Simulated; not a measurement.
# InTe (Fm-3m): further runs

The runs below take InTe through single point, with PBE.

All numbers are computed with an electronic-structure code; they aren't measurements. Logs are shortened: lines on timing, memory, paths and dates and some standing lists are left out, and cuts for length are marked.

## Step 1: The crystal as given

Symmetry: Fm-3m, No. 225, cubic system. The conventional cell has a = 6.160 Å, b = 6.160 Å, c = 6.160 Å, α = 90.00°, β = 90.00°, γ = 90.00°. Te (site symmetry m-3m) has 6 In at 3.08 Å as nearest neighbours. In (site symmetry m-3m) is surrounded by 6 Te at 3.08 Å.

## Step 2: Single point, PBE

Input file input.yaml:

```yaml
crystal:
  lattice:
    - [0.0, 3.08, 3.08]
    - [3.08, 0.0, 3.08]
    - [3.08, 3.08, 0.0]
  atoms:
    - { symbol: Te, position: [0.5, 0.5, 0.5] }
    - { symbol: In, position: [0.0, 0.0, 0.0] }
hamiltonian:
  xc: pbe
  pseudopotentials: { kind: paw }
kpoints:
  mp_grid: { grid: [8, 8, 8] }
scf:
  occupations: { method: gaussian, width: 0.025 }
output:
  forces: true
  stress: true
  eigenvalues: true
```

Potentials or basis: built-in PAW.

Started as:

```console
> dft run input.yaml --threads 2 --pin off --max-ram 5632MiB --backend cpu --events-out ev --progress --plain --runs-dir out
```

The log of the run:

```text
Warning: RAYON_NUM_THREADS=2 ignored (pool sized by the plan → 2); use --threads N
Engine: dft, aarch64-unknown-linux-gnu
Pseudopotentials: kind: paw
Pseudopotential: Te, paw, valence charge 16, recommended cutoff 420 eV (normal), Te.paw
Pseudopotential: In, paw, valence charge 13, recommended cutoff 420 eV (normal), In.paw
Functional definition: PBE
  parameter kappa = 0.804
  parameter beta = 0.06672455060314922
  exchange = pbe_x(kappa = kappa, mu = beta*pi^2/3)
  correlation = pbe_c(beta = beta)
Crystal: 2 atoms, lattice volume = 58.436 Å³
Basis set: ecut = 420 eV, 1139 PW (Γ), exchange–correlation on 60×60×60 points (8 copies of the dense FFT grid, shifted against one another)
Bands: 19, of which v1, the nominal top of the filled ones, is band 15 counted from 1 (14 counted from 0)
Symmetry: 48 space group operations
Space group: Fm-3m (ITA 225), of the structure as read, at distance tolerance 3.9e-5 Å
k-points: 29 of 512
Non-local potential: Te, projectors of the file, l = 0: 2, l = 1: 2, l = 2: 2, l = 3: 2
Non-local potential: In, projectors of the file, l = 0: 2, l = 1: 2, l = 2: 2, l = 3: 2
PAW form: soft (Blöchl's): semilocal exchange-correlation on the pseudo side does not see the compensation charge
PAW one-centre angular grid: Te, 590 points (default); XC on 64 Gauss nodes
PAW one-centre angular grid: In, 590 points (default); XC on 64 Gauss nodes
Initial density: superposition of atomic densities (neutral atoms: chi_scale 0, normalization atom), corrected by the library's trained network
Initial wavefunctions: pseudopotential atomic-orbital guess
Functional: x = pbe(κ = 0.804, μ = 0.2195149727645171), c = pbe(β = 0.06672455060314922)
SCF iter   1: F=—  HF=-12578.346759 eV  |F-HF|=—  |Δ(HF+E_count)|=         —  Δρ=9.01e-4  dr2=4.41e-4  ethr=1.77e-3  ⟨swp⟩=6.4  Hψ=2941  notcnv=0
preconditioner: auto → none  [insulator: Δε(μ)=0.113 eV  Ē_g=14.381 eV  σ=0.025 eV  W_gap=0.57  n_scr=14 (ndim 8)  ℏωp=21.2 eV  f_vac=0.009  D(μ)=4.09/eV (n_scr^D=58)  ε∞_Penn≈3.2]
SCF iter   2: F=—  HF=-12578.345355 eV  |F-HF|=—  |Δ(HF+E_count)|=   1.40e-3  Δρ=4.63e-4  dr2=1.38e-4  ethr=1.52e-6  ⟨swp⟩=2.2  Hψ=1292  notcnv=0  defer=1
SCF iter   3: F=—  HF=-12578.345398 eV  |F-HF|=—  |Δ(HF+E_count)|=   4.23e-5  Δρ=1.99e-4  dr2=1.35e-5  ethr=4.76e-7  ⟨swp⟩=2.0  Hψ=816  notcnv=0  defer=1
SCF iter   4: F=—  HF=-12578.345421 eV  |F-HF|=—  |Δ(HF+E_count)|=   2.31e-5  Δρ=9.45e-5  dr2=3.43e-6  ethr=4.65e-8  ⟨swp⟩=2.0  Hψ=671  notcnv=0  defer=1
SCF iter   5: F=—  HF=-12578.345421 eV  |F-HF|=—  |Δ(HF+E_count)|=   3.37e-7  Δρ=1.61e-5  dr2=2.07e-7  ethr=1.18e-8  ⟨swp⟩=2.0  Hψ=961  notcnv=0  defer=1
SCF iter   6: F=-12578.345421 eV  HF=-12578.345421 eV  |F-HF|=2.90e-9  |Δ(HF+E_count)|=   1.03e-7  Δρ=3.93e-6  dr2=6.10e-9  ethr=3.45e-10  ⟨swp⟩=6.9  Hψ=2564  notcnv=0
SCF 1 converged in 6 iterations: F = -12578.345421 eV  dr2 = 6.10e-9
SCF converged after 6 iterations
Free energy (F): -12578.345421 eV
Harris-Foulkes:  -12578.345421 eV  (|F-HF|=2.90e-9)
Internal energy: -12578.344160 eV  (E = F + TS)
E sigma→0 (E₀):  -12578.344791 eV
Entropy (-TS):   -0.001261 eV (-0.630 meV/atom)
Fermi energy:    10.041113 eV
--- Per-component energies (eV) ---
  E_band       = -276.657659
  E_kinetic    = 422.844241
  E_local      = -2317.872656  (includes V_loc(G=0)·N_el)
  E_nonlocal   = 56.694378
  E_hartree    = 1223.345196
  E_xc         = -340.352361
  E_vxc        = -204.297651  (∫ρ·V_xc dr)
  E_paw        = -8815.661890  (= ΣΔE_a)
  E_vpaw       = -680.721209  (= ΣTr[D̂ρ^β])
  E_aug_tail   = -0.000139  (compensation charges beyond the density's cutoff)
  E_ewald      = -2807.340929
  E_smearing   = -0.001261  (= −TS)
  E_closure    = -0.000000  (closes the sum)
  Σ components = -12578.345421   (vs F -12578.345421, Δ=0.00e0)
--- Forces (eV/Å), atoms counted from 1 ---
  atom   1  Te     0.00000000    -0.00000000     0.00000000
  atom   2  In    -0.00000000     0.00000000     0.00000000
  max |Σ_I F_I| component: 2.91e-29 eV/Å
--- Stress (GPa, compression-positive) ---
        3.025699       0.000000       0.000000
       -0.000000       3.025699      -0.000000
        0.000000       0.000000       3.025699
  P = ⅓ Tr σ = 3.0257 GPa (30.257 kbar)
--- Band table (eV; the first three rows and the last of 29) ---
  k-point 0: bands = ["-27.1221", "-27.1221", "-27.1190", "-27.1190", "-27.1190", "-4.8063", "-4.8063", "-4.7846", "-4.7846", "-4.7846", "-2.7168", "7.7004", "8.2749", "8.2749", "8.2749", "15.2338", "15.2338", "15.2338", "15.4780"]
  k-point 1: bands = ["-27.1220", "-27.1220", "-27.1190", "-27.1189", "-27.1189", "-4.8106", "-4.8106", "-4.7846", "-4.7812", "-4.7812", "-2.5878", "6.2761", "8.2951", "8.2951", "9.5147", "14.1911", "14.3236", "14.3236", "15.5875"]
  k-point 2: bands = ["-27.1219", "-27.1219", "-27.1188", "-27.1186", "-27.1186", "-4.8223", "-4.8223", "-4.7851", "-4.7716", "-4.7716", "-2.2317", "4.6815", "8.3638", "8.3638", "10.5056", "13.0890", "13.0971", "13.0971", "15.9534"]
  k-point 28: bands = ["-27.1223", "-27.1215", "-27.1184", "-27.1184", "-27.1173", "-4.9474", "-4.8157", "-4.7746", "-4.7746", "-4.7424", "-0.9405", "4.4148", "5.4681", "5.4681", "10.2409", "12.4986", "15.2288", "15.2288", "18.0636"]
```

It took 0.83 s on 2 threads of Arm Neoverse V2, shared host; peak memory 0.33 GiB.

What came out:

```
Free energy            : -12578.3454 eV
Pressure               : 3.0 GPa
Band gap on the k mesh : none (metal or under the smearing width)
```

Levels at points of the mesh, in eV from the Fermi level:
```
             k point  band 12  band 13  band 14  band 15  band 16  band 17  band 18  band 19
  (0.00, 0.00, 0.00)    -2.34    -1.77    -1.77    -1.77     5.19     5.19     5.19     5.44
 (0.00, 0.00, -0.50)    -7.12    -1.51    -1.51     1.01     1.83     1.83     2.00     8.57
(0.00, -0.50, -0.50)    -5.39    -4.13    -3.41    -3.41     2.64     6.78     6.78     7.96
```

Spin-orbit coupling is left out, which matters for the levels of Te.

## Step 3: Single point, PBE

Edit input.yaml of step 2 so:

```diff
@@ -14,3 +14,3 @@
 scf:
-  occupations: { method: gaussian, width: 0.025 }
+  occupations: { method: gaussian, width: 0.026 }
 output:
```

Potentials or basis: built-in PAW.

Started as:

```console
> dft run input.yaml --threads 2 --pin off --max-ram 5632MiB --backend cpu --events-out ev --progress --plain --runs-dir out
```

Wall time 0.84 s (2 threads of Arm Neoverse V2, shared host); peak memory 0.33 GiB.

Results (log left out):

| Quantity | Value |
| --- | --- |
| Free energy | -12578.3455 eV |
| Pressure | 3.0 GPa |
| Band gap on the k mesh | none (metal or under the smearing width) |

Levels at points of the mesh, in eV from the Fermi level:
```
             k point  band 13  band 14  band 15  band 16  band 17  band 18
  (0.00, 0.00, 0.00)    -1.77    -1.77    -1.77     5.19     5.19     5.19
 (0.00, 0.00, -0.50)    -1.51    -1.51     1.01     1.83     1.83     2.00
(0.00, -0.50, -0.50)    -4.13    -3.41    -3.41     2.64     6.78     6.78
```

Spin-orbit coupling is left out, which matters for the levels of Te.
